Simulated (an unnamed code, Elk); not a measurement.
# Response of CdTe to small distortions

```
Cd Te
1.0
     0.00000    3.20500    3.20500
     3.20500    0.00000    3.20500
     3.20500    3.20500    0.00000
Cd Te
1 1
Direct
  0.00000 0.00000 0.00000
  0.75000 0.75000 0.75000
```

Atom numbers follow the list: Cd1, Te2.

The cell is COD entry 1010539, as deposited and not checked against the literature; nothing was relaxed. It differs from other determinations.

Spin–orbit coupling is left out, though it moves levels of the heavy atoms by tenths of an eV or more.

All numbers below come from DFT, PBE, all-electron APW+lo, Dirac cores, scalar-relativistic bands (Elk 11.2.3 with local patches).

Numerical set-up: a Γ-centred 8×8×8 k mesh, Fermi–Dirac smearing of 0.0816 eV, R·Kmax = 8 on the mean sphere radius, lmax = 10, no spin polarisation; the unnamed code's LAPW agrees with Elk's plain run of this crystal within 0.15 eV in the gap (where the two part, Elk's levels and gaps are left out).

x, y and z are the Cartesian axes of the cell as listed; fractional coordinates follow a strain, and an engineering shear is twice the off-diagonal strain component.

Vzz stands for the principal value of largest size of the field-gradient tensor, whatever its axis.

No spin–orbit coupling: at heavy atoms the gradients can be off by tens of per cent for that reason.

With xy engineering shear strain of -2 %: Vzz in 10²¹ V/m²: Cd1 0 → -1.04 (η = 0.97), Te2 0 → -0.92 (η = 0.92); gap on the k mesh 0.86 → 0.83 eV.

(1) With this change (z strained by +3 % at fixed volume), what becomes of the field gradients and gap?

With atom 2 (Te) moved by (0.0000, 0.0000, 0.1000) Å: Vzz in 10²¹ V/m²: Cd1 0 → -3.65 (η = 0.85), Te2 0 → -2.79 (η = 0.99); gap on the k mesh 0.86 → 0.80 eV.

## Answers

(1) Vzz in 10²¹ V/m²: Cd1 0 → -1.23 (η = 0.00), Te2 0 → 2.67 (η = 0.00); gap on the k mesh 0.86 → 0.80 eV.

Wall time of the runs with 2 atoms in the input: unnamed code, 28 s. They ran on one thread of various Arm Neoverse and Intel Xeon processors (where recorded). Some hosts were shared, so the times are rough. The unnamed code was a development build.
